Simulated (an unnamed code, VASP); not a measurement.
## TlCl in VASP and in the unnamed code

```
Tl Cl
1.0
     3.89151    0.00000    0.00000
     0.00000    3.89151    0.00000
     0.00000    0.00000    3.83400
Tl Cl
1 1
Direct
  0.00000 0.00000 0.00000
  0.50000 0.50000 0.50000
```

Change from the starting cell: strain +0.015 along x and y, +0.000 along z, atoms carried along.

Alike in both runs: task single point; functional PBE; dispersion D3(BJ); k mesh 8 × 8 × 8; occupations gaussian, width 0.05 eV; no spin polarisation.

|  | VASP | unnamed code |
| --- | --- | --- |
| version | VASP 6.6.1 | unnamed code |
| potentials or method | VASP PAW PBE potentials, release 64 (Tl_d, Cl) | scalar-relativistic, plane waves, PAW |
| plane-wave cutoff (eV) | 520 | 420 |
| valence electrons in the cell | 20 | 20 |

```tsv
	VASP	unnamed code	unnamed code less VASP
gap on the k mesh at the Fermi level (eV)	2.09	2.08	-0.007
least direct gap on the mesh (eV)	2.11	2.10	-0.007
pressure (GPa)	2.2	2.3	+0.07
largest component of the traceless stress (GPa)	0.36	0.36	0.000
```

The unnamed code warned: «dispersion_switch_in_reach».

Caveats: spin-orbit coupling is left out, which as a rule narrows the gap of such compounds by several tenths of an eV. A k mesh can miss the band edges.
